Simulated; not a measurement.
What moves the pressure of ZrN?

```
CELL_PARAMETERS angstrom
0.00000 2.28423 2.28423
2.28423 0.00000 2.28423
2.28423 2.28423 0.00000
ATOMIC_POSITIONS crystal
Zr 0.00000 0.00000 0.00000
N 0.50000 0.50000 0.50000
```

Atom numbers follow the list: Zr1, N2.

The cell is COD entry 4303945, as deposited and not checked against the literature; nothing was relaxed.

Spin polarisation is left out, and whether a magnetic state lies lower isn't shown here.

Method: DFT, PBE, all-electron LAPW, scalar-relativistic.

Sampling and basis: a Γ-centred 9×9×9 k mesh, Fermi–Dirac smearing of 0.01 eV, basis error target 0.25 meV/atom, no spin polarisation.

In this reference run the pressure is 4.5 GPa (positive in compression). Each change below is made alone, on the same k mesh, with fractional coordinates held unless an atom is moved; x, y and z are the Cartesian axes.

**Question.** One change shifts the pressure by +4.6 GPa. Which?
A. functional r2scan
B. z strained by +2 % at fixed volume
C. functional pbesol
D. equal xy, yz and zx engineering shear strains of -2 %
E. volume scaled by 0.98
F. atom 1 (Zr) moved by (0.1414, 0.1414, 0.0000) Å

**Answer.** F. The others give: equal xy, yz and zx engineering shear strains of -2 %, 0.0 GPa; functional r2scan, -1.4 GPa; z strained by +2 % at fixed volume, +0.5 GPa; volume scaled by 0.98, +5.7 GPa; functional pbesol, -7.3 GPa.

Time and hardware: 7 timed runs behind this (inputs of 2 atoms) needed 7.1 to 36 s of wall time each (median 13 s), on one thread of Arm Neoverse V2 (where recorded). Some hosts were shared with other jobs. The program was a development build.
